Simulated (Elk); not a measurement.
Runs of Elk 11.2.3 (patched build) on GaP. Symmetry: F-43m, No. 216, cubic system. Conventional cell: a = 5.451 Å, b = 5.451 Å, c = 5.451 Å, α = 90.00°, β = 90.00°, γ = 90.00°. Ga (site symmetry -43m) has 4 P at 2.36 Å as nearest neighbours. Around P (site symmetry -43m) lie 4 Ga at 2.36 Å. 

```csv
task,level,potentials or basis,k mesh,muffin-tin radii,gmaxvr,lmaxapw,nxlo,lorbcnd,rgkmax,V0 of scaled cells (Å³/atom),B0 (GPa)
equation of state,revPBE,APW+lo converged,6 × 6 × 6,"Ga 2.17, P 1.99 bohr",20,10,2,yes,10,(b),73
equation of state,revPBE+D3(BJ),APW+lo converged,6 × 6 × 6,"Ga 2.17, P 1.99 bohr",20,10,2,yes,10,19.91,87
equation of state,revPBE+D4,APW+lo converged,6 × 6 × 6,"Ga 2.17, P 1.99 bohr",20,10,2,yes,10,19.74,89
equation of state,revPBE+D3,APW+lo converged,6 × 6 × 6,"Ga 2.17, P 1.99 bohr",20,10,2,yes,10,(a),81
```

Alike in all rows: no spin polarisation; cell as given; smearing fermi-dirac 0.05 eV.

**Question.** Fill in the values left out.

**Answer.** (a) 20.45; (b) 21.27.

Timing: the revPBE equation of state behind this (2 atoms in its input) needed 10 min on 4 threads of Arm Neoverse N1. The host was shared with other jobs.
